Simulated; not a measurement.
Input file:

```yaml
crystal:
  lattice:
    - [3.3969073199, -0.0199524659, -0.013076954]
    - [-0.0199524659, 3.3342525325, 0.0111221516]
    - [-0.013076954, 0.0111221516, 3.2644863089]
  atoms:
    - { symbol: Sc, position: [0.5034002414, 0.4976174574, 0.5078745555] }
    - { symbol: Al, position: [-0.0034002414, 0.0023825426, -0.0078745555] }
basis:
  ecutwfc: 420
kpoints:
  mp_grid: { grid: [12, 12, 12] }
hamiltonian:
  xc: pbe
scf:
  occupations: { method: gaussian, width: 0.1 }
output:
  forces: true
  stress: true
  eigenvalues: true
```

It can be run as
```bash
dft run input.yaml --threads 1 --pin off --backend cpu --events-out ev --progress --plain --runs-dir out  # memory cap (--max-ram) not shown
```

Method: DFT PBE, scalar-relativistic, plane waves, PAW.

From the run's log, abridged (final results; tables in files aren't shown):

```
SCF 1 converged in 6 iterations: F = -2674.179896 eV  dr2 = 6.96e-10
SCF converged after 6 iterations
Free energy (F): -2674.179896 eV
Harris-Foulkes:  -2674.179896 eV  (|F-HF|=3.61e-10)
Internal energy: -2674.176192 eV  (E = F + TS)
E sigma→0 (E₀):  -2674.178044 eV
Entropy (-TS):   -0.003703 eV (-1.852 meV/atom)
Fermi energy:    10.025357 eV
--- Per-component energies (eV) ---
  E_band       = -145.127771
  E_kinetic    = 286.068271
  E_local      = -903.672437  (includes V_loc(G=0)·N_el)
  E_nonlocal   = 93.932567
  E_hartree    = 329.196287
  E_xc         = -145.047129
  E_vxc        = -159.431854  (∫ρ·V_xc dr)
  E_paw        = -1423.368271  (= ΣΔE_a)
  E_vpaw       = -120.416408  (= ΣTr[D̂ρ^β])
  E_aug_tail   = 0.000008  (compensation charges beyond the density's cutoff)
  E_ewald      = -911.285488
  E_smearing   = -0.003703  (= −TS)
--- Forces (eV/Å), atoms counted from 1 ---
  atom   1  Sc    -0.13150837     0.08938140    -0.29131795
  atom   2  Al     0.13150832    -0.08938120     0.29131609
--- Stress (GPa, compression-positive) ---
        3.197262       1.183816       0.845940
        1.183816       3.593821      -0.695346
        0.845940      -0.695346       4.235630
  P = ⅓ Tr σ = 3.6756 GPa (36.756 kbar)
--- Band table (eV; the first three rows and the last of 868) ---
  k-point 0: bands = ["-39.3208", "-17.9263", "-17.9027", "-17.8767", "1.4336", "9.2577", "9.3481", "12.7278", "12.8437", "12.9528", "13.4567"]
  k-point 1: bands = ["-39.3193", "-17.9248", "-17.9014", "-17.8930", "1.5399", "9.2622", "9.3293", "12.3904", "12.5812", "12.7560", "13.9550"]
  k-point 2: bands = ["-39.3153", "-17.9382", "-17.9204", "-17.8970", "1.8543", "8.9525", "9.4858", "11.8043", "12.0344", "12.8029", "13.4801"]
  k-point 867: bands = ["-39.2701", "-18.0647", "-18.0461", "-18.0360", "7.3651", "7.4040", "7.4269", "9.7225", "12.9029", "13.0815", "13.1502"]
```

The calculation finished and met its thresholds.

Cost: the PBE single point behind this (2 atoms in its input) needed 31 s (wall time) on one thread (processor not recorded). The program was a development build.
